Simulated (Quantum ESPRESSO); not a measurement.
# Ta2O5 (Pmmm) in Quantum ESPRESSO: notebook

One crystal, Ta2O5, is run at these levels: LDA, PBE; tasks: band structure.

Program: Quantum ESPRESSO 7.5. These are calculated values, not measurements. Logs are shortened: lines on timing, memory, paths and dates and some standing lists are left out, and cuts for length are marked.

### Step 1. The structure

The structure is orthorhombic, space group Pmmm (No. 47). The conventional cell has a = 3.677 Å, b = 3.897 Å, c = 6.217 Å, α = 90.00°, β = 90.00°, γ = 90.00°. Ta (site symmetry mmm) has 6 O at 1.84 to 1.98 Å as nearest neighbours. Around Ta (site symmetry mmm) lie 6 O at 1.95 to 2.16 Å. O (site symmetry mmm) has 2 Ta at 1.95 Å as nearest neighbours. O (site symmetry mmm) has 2 Ta at 1.84 Å as nearest neighbours. O (site symmetry mmm) has 2 Ta at 1.95 Å as nearest neighbours. O (site symmetry mm2) has 3 Ta at 1.98 to 2.16 Å and 1 O at 2.25 Å as nearest neighbours.

### Step 2. Band structure, LDA

pw.in reads:

```
&CONTROL
  calculation = 'scf'
  prefix = 'pwscf'
  outdir = './tmp'
  pseudo_dir = './pseudo'
  tprnfor = .true.
  tstress = .true.
  disk_io = 'low'
/
&SYSTEM
  ibrav = 0
  celldm(1) = 8
  nat = 7
  ntyp = 2
  ecutwfc = 56
  ecutrho = 448
  nbnd = 38
  occupations = 'smearing'
  smearing = 'fd'
  degauss = 0.00367493
/
&ELECTRONS
  conv_thr = 1.4d-09
  electron_maxstep = 120
  mixing_beta = 0.5
/
ATOMIC_SPECIES
Ta   180.9479 ta_lda_v1.uspp.F.UPF
O     15.9990 o_lda_v1.2.uspp.F.UPF
CELL_PARAMETERS alat
  0.8685653700311   0.0000000000000   0.0000000000000
  0.0000000000000   0.9205328384583   0.0000000000000
  0.0000000000000   0.0000000000000   1.4685534145998
ATOMIC_POSITIONS crystal
Ta     0.0000000000    0.0000000000    0.0000000000
Ta     0.5000000000    0.0000000000    0.5000000000
O      0.0000000000    0.5000000000    0.0000000000
O      0.5000000000    0.0000000000    0.0000000000
O      0.5000000000    0.5000000000    0.5000000000
O      0.0000000000    0.0000000000    0.6810000000
O      0.0000000000    0.0000000000    0.3190000000
K_POINTS automatic
7 7 5 0 0 0
```

bands.in reads:

```
&CONTROL
  calculation = 'bands'
  prefix = 'pwscf'
  outdir = './tmp'
  pseudo_dir = './pseudo'
  disk_io = 'low'
  verbosity = 'high'
/
&SYSTEM
  ibrav = 0
  celldm(1) = 8
  nat = 7
  ntyp = 2
  ecutwfc = 56
  ecutrho = 448
  nbnd = 38
  occupations = 'smearing'
  smearing = 'fd'
  degauss = 0.00367493
/
&ELECTRONS
  conv_thr = 1d-08
  electron_maxstep = 120
  mixing_beta = 0.5
  diago_full_acc = .true.
  startingwfc = 'random'
/
ATOMIC_SPECIES
Ta   180.9479 ta_lda_v1.uspp.F.UPF
O     15.9990 o_lda_v1.2.uspp.F.UPF
CELL_PARAMETERS alat
  0.8685653700311   0.0000000000000   0.0000000000000
  0.0000000000000   0.9205328384583   0.0000000000000
  0.0000000000000   0.0000000000000   1.4685534145998
ATOMIC_POSITIONS crystal
Ta     0.0000000000    0.0000000000    0.0000000000
Ta     0.5000000000    0.0000000000    0.5000000000
O      0.0000000000    0.5000000000    0.0000000000
O      0.5000000000    0.0000000000    0.0000000000
O      0.5000000000    0.5000000000    0.5000000000
O      0.0000000000    0.0000000000    0.6810000000
O      0.0000000000    0.0000000000    0.3190000000
K_POINTS crystal
60
 0.0000000000  0.0000000000  0.0000000000 1
 0.1000000000  0.0000000000  0.0000000000 1
 0.2000000000  0.0000000000  0.0000000000 1
 0.3000000000  0.0000000000  0.0000000000 1
 0.4000000000  0.0000000000  0.0000000000 1
 0.5000000000  0.0000000000  0.0000000000 1
 0.5000000000  0.1000000000  0.0000000000 1
 0.5000000000  0.2000000000  0.0000000000 1
 0.5000000000  0.3000000000  0.0000000000 1
 0.5000000000  0.4000000000  0.0000000000 1
 0.5000000000  0.5000000000  0.0000000000 1
 0.4000000000  0.5000000000  0.0000000000 1
 0.3000000000  0.5000000000  0.0000000000 1
 0.2000000000  0.5000000000  0.0000000000 1
 0.1000000000  0.5000000000  0.0000000000 1
 0.0000000000  0.5000000000  0.0000000000 1
 0.0000000000  0.4000000000  0.0000000000 1
 0.0000000000  0.3000000000  0.0000000000 1
 0.0000000000  0.2000000000  0.0000000000 1
 0.0000000000  0.1000000000  0.0000000000 1
 0.0000000000  0.0000000000  0.0000000000 1
 0.0000000000  0.0000000000  0.1666666667 1
 0.0000000000  0.0000000000  0.3333333333 1
 0.0000000000  0.0000000000  0.5000000000 1
 0.0833333333  0.0000000000  0.5000000000 1
 0.1666666667  0.0000000000  0.5000000000 1
 0.2500000000  0.0000000000  0.5000000000 1
 0.3333333333  0.0000000000  0.5000000000 1
 0.4166666667  0.0000000000  0.5000000000 1
 0.5000000000  0.0000000000  0.5000000000 1
 0.5000000000  0.1000000000  0.5000000000 1
 0.5000000000  0.2000000000  0.5000000000 1
 0.5000000000  0.3000000000  0.5000000000 1
 0.5000000000  0.4000000000  0.5000000000 1
 0.5000000000  0.5000000000  0.5000000000 1
 0.4166666667  0.5000000000  0.5000000000 1
 0.3333333333  0.5000000000  0.5000000000 1
 0.2500000000  0.5000000000  0.5000000000 1
 0.1666666667  0.5000000000  0.5000000000 1
 0.0833333333  0.5000000000  0.5000000000 1
 0.0000000000  0.5000000000  0.5000000000 1
 0.0000000000  0.4166666667  0.5000000000 1
 0.0000000000  0.3333333333  0.5000000000 1
 0.0000000000  0.2500000000  0.5000000000 1
 0.0000000000  0.1666666667  0.5000000000 1
 0.0000000000  0.0833333333  0.5000000000 1
 0.0000000000  0.0000000000  0.5000000000 1
 0.0000000000  0.5000000000  0.0000000000 1
 0.0000000000  0.5000000000  0.1666666667 1
 0.0000000000  0.5000000000  0.3333333333 1
 0.0000000000  0.5000000000  0.5000000000 1
 0.5000000000  0.0000000000  0.5000000000 1
 0.5000000000  0.0000000000  0.3333333333 1
 0.5000000000  0.0000000000  0.1666666667 1
 0.5000000000  0.0000000000  0.0000000000 1
 0.5000000000  0.5000000000  0.0000000000 1
 0.5000000000  0.5000000000  0.1250000000 1
 0.5000000000  0.5000000000  0.2500000000 1
 0.5000000000  0.5000000000  0.3750000000 1
 0.5000000000  0.5000000000  0.5000000000 1
```

Potentials or basis: GBRV 1.5 LDA.

On the command line:

```
$ OMP_NUM_THREADS=1 mpirun -n 2 pw.x -nk 2 -in pw.in > pw.out
$ OMP_NUM_THREADS=1 mpirun -n 2 pw.x -nk 2 -in bands.in > bands.out
```

pw.out:

```text
This program is part of the open-source Quantum ESPRESSO suite
     for quantum simulation of materials; please cite
[... 13 lines left out ...]
     --------------------
     sticks:   dense  smooth     PW     G-vecs:    dense   smooth      PW
     Sum        1819     915    259                96277    34029    5293

     Using Slab Decomposition

     bravais-lattice index     =            0
     lattice parameter (alat)  =       8.0000  a.u.
     unit-cell volume          =     601.1758 (a.u.)^3
     number of atoms/cell      =            7
     number of atomic types    =            2
     number of electrons       =        56.00
     number of Kohn-Sham states=           38
     kinetic-energy cutoff     =      56.0000  Ry
     charge density cutoff     =     448.0000  Ry
     scf convergence threshold =      1.4E-09
     mixing beta               =       0.5000
     number of iterations used =            8  plain     mixing
     Exchange-correlation= SLA  PZ   NOGX NOGC
                           (   1   1   0   0   0   0   0)

     celldm(1)=   8.000000  celldm(2)=   0.000000  celldm(3)=   0.000000
     celldm(4)=   0.000000  celldm(5)=   0.000000  celldm(6)=   0.000000

     crystal axes: (cart. coord. in units of alat)
               a(1) = (   0.868565   0.000000   0.000000 )
               a(2) = (   0.000000   0.920533   0.000000 )
               a(3) = (   0.000000   0.000000   1.468553 )

     reciprocal axes: (cart. coord. in units 2 pi/alat)
               b(1) = (  1.151324  0.000000  0.000000 )
               b(2) = (  0.000000  1.086327  0.000000 )
               b(3) = (  0.000000  0.000000  0.680942 )

     PseudoPot. # 1 for Ta read from file:
     ta_lda_v1.uspp.F.UPF
     Pseudo is Ultrasoft + core correction, Zval = 13.0
     Generated by new atomic code, or converted to UPF format
     Using radial grid of  921 points,  7 beta functions with:
                l(1) =   0
                l(2) =   0
                l(3) =   1
                l(4) =   1
                l(5) =   2
                l(6) =   2
                l(7) =   3
     Q(r) pseudized with  6 coefficients,  rinner =    1.300   1.300   1.300
                                                       1.300   1.300   1.300
                                                       1.300

     PseudoPot. # 2 for O  read from file:
     o_lda_v1.2.uspp.F.UPF
     Pseudo is Ultrasoft + core correction, Zval =  6.0
     Generated by new atomic code, or converted to UPF format
     Using radial grid of  737 points,  5 beta functions with:
                l(1) =   0
                l(2) =   0
                l(3) =   1
                l(4) =   1
                l(5) =   2
     Q(r) pseudized with  8 coefficients,  rinner =    0.900   0.900   0.900
                                                       0.900   0.900

     atomic species   valence    mass     pseudopotential
     Ta               13.00   180.94790     Ta( 1.00)
     O                 6.00    15.99900     O ( 1.00)

      8 Sym. Ops., with inversion, found

   Cartesian axes

     site n.     atom                  positions (alat units)
         1        Ta     tau(   1) = (   0.0000000   0.0000000   0.0000000  )
         2        Ta     tau(   2) = (   0.4342827   0.0000000   0.7342767  )
         3        O      tau(   3) = (   0.0000000   0.4602664   0.0000000  )
         4        O      tau(   4) = (   0.4342827   0.0000000   0.0000000  )
         5        O      tau(   5) = (   0.4342827   0.4602664   0.7342767  )
         6        O      tau(   6) = (   0.0000000   0.0000000   1.0000849  )
         7        O      tau(   7) = (   0.0000000   0.0000000   0.4684685  )

     number of k points=    48  Fermi-Dirac smearing, width (Ry)=  0.0037
                       cart. coord. in units 2pi/alat
        k(    1) = (   0.0000000   0.0000000   0.0000000), wk =   0.0081633
        k(    2) = (   0.0000000   0.0000000   0.1361884), wk =   0.0163265
        k(    3) = (   0.0000000   0.0000000   0.2723769), wk =   0.0163265
        k(    4) = (   0.0000000   0.1551896   0.0000000), wk =   0.0163265
        k(    5) = (   0.0000000   0.1551896   0.1361884), wk =   0.0326531
        k(    6) = (   0.0000000   0.1551896   0.2723769), wk =   0.0326531
[... 40 lines left out ...]
        k(   47) = (   0.4934245   0.4655689   0.1361884), wk =   0.0653061
        k(   48) = (   0.4934245   0.4655689   0.2723769), wk =   0.0653061

     Dense  grid:    96277 G-vectors     FFT dimensions: (  48,  50,  80)

     Smooth grid:    34029 G-vectors     FFT dimensions: (  36,  36,  60)

     Initial potential from superposition of free atoms

     starting charge      55.9982, renormalised to      56.0000

     negative rho (up, down):  1.868E-01 0.000E+00
     Starting wfcs are   46 randomized atomic wfcs

     Self-consistent Calculation

     iteration #  1     ecut=    56.00 Ry     beta= 0.50
     Davidson diagonalization with overlap
     ethr =  1.00E-02,  avg # of iterations =  2.1

     negative rho (up, down):  1.911E-01 0.000E+00

     total energy              =    -444.69137217 Ry
     estimated scf accuracy    <       3.09862271 Ry

     iteration #  2     ecut=    56.00 Ry     beta= 0.50
     Davidson diagonalization with overlap
     ethr =  5.53E-03,  avg # of iterations =  2.6
[... 105 lines left out ...]
     iteration # 14     ecut=    56.00 Ry     beta= 0.50
     Davidson diagonalization with overlap
     ethr =  3.84E-11,  avg # of iterations =  1.6

     negative rho (up, down):  1.973E-01 0.000E+00

     End of self-consistent calculation

          k = 0.0000 0.0000 0.0000 (  4263 PWs)   bands (ev):

   -61.2449 -58.6199 -27.7975 -27.5320 -27.4360 -25.5472 -25.4481 -25.1103
   -10.3246  -9.6996  -9.4838  -8.0681  -7.8272   1.4507   2.5892   4.7422
     4.9034   4.9063   5.2798   5.9109   5.9847   6.4187   6.5850   6.8806
     7.2360   7.9032   7.9708   8.1607   9.0625   9.5336   9.9263  10.9133
    11.0966  12.4291  13.8366  14.6381  15.4320  16.7085

          k = 0.0000 0.0000 0.1362 (  4242 PWs)   bands (ev):
[... 369 lines left out ...]
   -61.2429 -58.6190 -27.7746 -27.6184 -27.5466 -25.7674 -25.4311 -25.2008
    -9.1576  -8.7313  -8.2804  -7.5306  -6.4520   1.5004   1.7510   1.7715
     2.6417   3.1705   3.4544   3.8033   4.3445   4.5041   5.1969   5.4683
     5.5687   6.4591   7.8891   8.7501   9.6708  12.0194  12.1697  12.8022
    14.2195  14.7033  16.0357  16.3686  17.3778  17.8131

     the Fermi energy is     8.9194 ev

!    total energy              =    -445.84777911 Ry
     estimated scf accuracy    <          1.2E-09 Ry
     smearing contrib. (-TS)   =      -0.00017004 Ry
     internal energy E=F+TS    =    -445.84760906 Ry

     The total energy is F=E-TS. E is the sum of the following terms:
     one-electron contribution =    -145.79796807 Ry
     hartree contribution      =      98.27812963 Ry
     xc contribution           =    -119.88040640 Ry
     ewald contribution        =    -278.44736423 Ry

     convergence has been achieved in  14 iterations

     negative rho (up, down):  1.973E-01 0.000E+00

     Forces acting on atoms (cartesian axes, Ry/au):

     atom    1 type  1   force =     0.00000000    0.00000000    0.00000000
     atom    2 type  1   force =     0.00000000    0.00000000    0.00000000
     atom    3 type  2   force =     0.00000000    0.00000000    0.00000000
     atom    4 type  2   force =     0.00000000    0.00000000    0.00000000
     atom    5 type  2   force =     0.00000000    0.00000000    0.00000000
     atom    6 type  2   force =     0.00000000    0.00000000   -0.03158231
     atom    7 type  2   force =     0.00000000    0.00000000    0.03158231

     Total force =     0.044664     Total SCF correction =     0.000040

     Computing stress (Cartesian axis) and pressure

     negative rho (up, down):  1.973E-01 0.000E+00
          total   stress  (Ry/bohr**3)                   (kbar)     P=      -14.61
  -0.00009172   0.00000000   0.00000000          -13.49        0.00        0.00
   0.00000000  -0.00073037   0.00000000            0.00     -107.44        0.00
   0.00000000   0.00000000   0.00052411            0.00        0.00       77.10

=------------------------------------------------------------------------------=
   JOB DONE.
=------------------------------------------------------------------------------=
```

Wall time 2.8 min (2 MPI ranks of Arm Neoverse V2, shared host); peak memory 0.86 GiB.

Results:

* Free energy: -6066.0681 eV
* Pressure: -1.5 GPa
* Largest force: 0.812 eV/Å
* Band gap on the k mesh: 0.29 eV, indirect (least direct gap 0.43 eV)
* Band gap along the path: 0.15 eV, indirect (least direct gap 0.28 eV)

Forces on the atoms (eV/Å):
```
Ta   0.000  0.000  0.000
Ta   0.000  0.000  0.000
O    0.000  0.000  0.000
O    0.000  0.000  0.000
O    0.000  0.000  0.000
O    0.000  0.000 -0.812
O    0.000  0.000  0.812
```

Stress tensor (GPa, compression positive):
```
 -1.35   0.00   0.00
  0.00 -10.74   0.00
  0.00   0.00   7.71
```

Levels at the corners of the path, in eV from the valence-band top:
| point | band 26 | band 27 | band 28 | band 29 | band 30 | band 31 |
| --- | --- | --- | --- | --- | --- | --- |
| Γ | -0.93 | -0.87 | -0.68 | 0.22 | 0.70 | 1.09 |
| X | -1.61 | -1.25 | -1.20 | 0.15 | 0.23 | 2.32 |
| S | -1.72 | -0.85 | 0.00 | 0.28 | 3.28 | 3.40 |
| Y | -1.76 | -1.37 | -0.80 | 0.46 | 2.13 | 3.65 |
| Γ | -0.93 | -0.87 | -0.68 | 0.22 | 0.70 | 1.09 |
| Z | -1.32 | -0.89 | -0.68 | 0.71 | 1.15 | 1.40 |
| U | -1.50 | -1.19 | -1.09 | 0.23 | 0.74 | 1.35 |
| R | -2.58 | -0.90 | 0.00 | 0.82 | 3.22 | 3.33 |
| T | -1.81 | -1.80 | -1.38 | 1.33 | 2.91 | 3.66 |
| Z | -1.32 | -0.89 | -0.68 | 0.71 | 1.15 | 1.40 |
| Y | -1.76 | -1.37 | -0.80 | 0.46 | 2.13 | 3.65 |
| T | -1.81 | -1.80 | -1.38 | 1.33 | 2.91 | 3.66 |
| U | -1.50 | -1.19 | -1.09 | 0.23 | 0.74 | 1.35 |
| X | -1.61 | -1.25 | -1.20 | 0.15 | 0.23 | 2.32 |
| S | -1.72 | -0.85 | 0.00 | 0.28 | 3.28 | 3.40 |
| R | -2.58 | -0.90 | 0.00 | 0.82 | 3.22 | 3.33 |

Caveat: spin-orbit coupling is left out, which moves the levels of the heavy elements; the mesh misses the band edges, which the band path finds closer together.

(Part 1 of 2 ends here.)
